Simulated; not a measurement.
CrTe2: equation of state with PBEsol

Crystal: CrTe2.

```
Te Cr
1.0
     3.86326    0.00000    0.00000
    -1.93163    3.34568    0.00000
     0.00000    0.00000    6.19955
Te Cr
2 1
Direct
  0.66667 0.33333 0.74788
  0.33333 0.66667 0.25212
  0.00000 0.00000 0.50000
```

The cell is a database's computed one.

```json
{
  "Program": "unnamed code",
  "Task": "equation of state",
  "Functional": "PBEsol",
  "Potentials or basis": "built-in PAW",
  "Cutoff": "420 eV",
  "Density cutoff": "1680 eV",
  "k mesh": "8 × 8 × 5",
  "Occupations": "fermi-dirac, width 0.05 eV",
  "Spin": "collinear spin, ferromagnetic start",
  "Starting moments": "[0.0, 0.0, 3.0] μB"
}
```

The equilibrium volume is 25.02 Å³/atom (rough: see the caveat) and the bulk modulus at fixed shape and positions is 68 GPa (rough).

Energy against volume, from the lowest point:
| volume (Å³/atom) | energy (meV/atom) |
| --- | --- |
| 25.108 | 0.00 |
| 25.642 | 3.05 |
| 26.176 | 10.28 |
| 26.710 | 21.27 |
| 27.244 | 35.59 |
| 27.779 | 52.86 |
| 28.313 | 72.75 |

All runs of the series together: 55 s on 2 threads of Arm Neoverse V2, on a shared host.

Caveat: the minimum lies near or beyond the end of the volumes run; the cell was scaled at fixed shape and fractional positions, which overstates the stiffness of a crystal with free parameters, most of all of layers and chains; this functional lacks dispersion, which binds the layers, so the pressure and a relaxed spacing across them are unreliable. Spin-orbit coupling is left out, which matters for the levels of Te.
